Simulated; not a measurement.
# SiRu: what symmetry allows forces and stress to be

```yaml
crystal:
  lattice:
    - [2.92721, 0.00000, 0.00000]
    - [0.00000, 2.92721, 0.00000]
    - [0.00000, 0.00000, 2.97095]
  atoms:
    - { symbol: Si, position: [0.50000, 0.50000, 0.55144] }
    - { symbol: Ru, position: [0.00000, 0.00000, 0.94856] }
```

Method: DFT PBE, scalar-relativistic, plane waves, PAW.

Plane waves to 420 eV, a k mesh through Γ of 12×12×12 on the computed 2-atom cell and Gaussian smearing (0.10 eV); no spin polarisation.

This distorted cell has space group P4mm, with 8 operations.

**Question.** Without a calculation: in which directions can each atom feel a force?

**Answer.** A force must be left unchanged by every operation that keeps its atom in place, so it lies in the space that those operations leave fixed. Atoms that the group maps onto each other feel forces of one size.
```json
{"atom": "Si1", "site symmetry": "4mm", "operations at the site": "8", "equivalent to atom": "1", "allowed force (Cartesian)": "along (0.00, 0.00, 1.00)"}
{"atom": "Ru2", "site symmetry": "4mm", "operations at the site": "8", "equivalent to atom": "2", "allowed force (Cartesian)": "along (0.00, 0.00, 1.00)"}
```

That leaves 2 independent force components of 6, tied by 1 condition that the forces sum to zero, so 1 remains. A relaxation in this cell that keeps the symmetry moves the atoms in these directions alone.

**Question.** And the stress tensor?

**Answer.** It must be invariant under the point group, which leaves 2 independent components: yz, xz, xy vanish; xx = yy.

**Question.** Do the computed values obey this?

**Answer.** Yes. Forces (eV/Å):
```
Si1  0.000  0.000 -1.536
Ru2  0.000  0.000  1.536
```

Stress (GPa, compression positive, xx yy zz yz xz xy): 9.61 9.61 1.09 0.00 0.00 0.00. The program imposes the same operations on density, forces and stress, so this confirms the analysis and is no independent test of the calculation.

The PBE single point behind this (2 atoms in its input) needed 11 s of wall time on one thread (processor not recorded). The command was `dft run input.yaml --threads 1 --pin off --max-ram 1331MiB --backend cpu --events-out ev --progress --plain --runs-dir out`. The program was a development build.
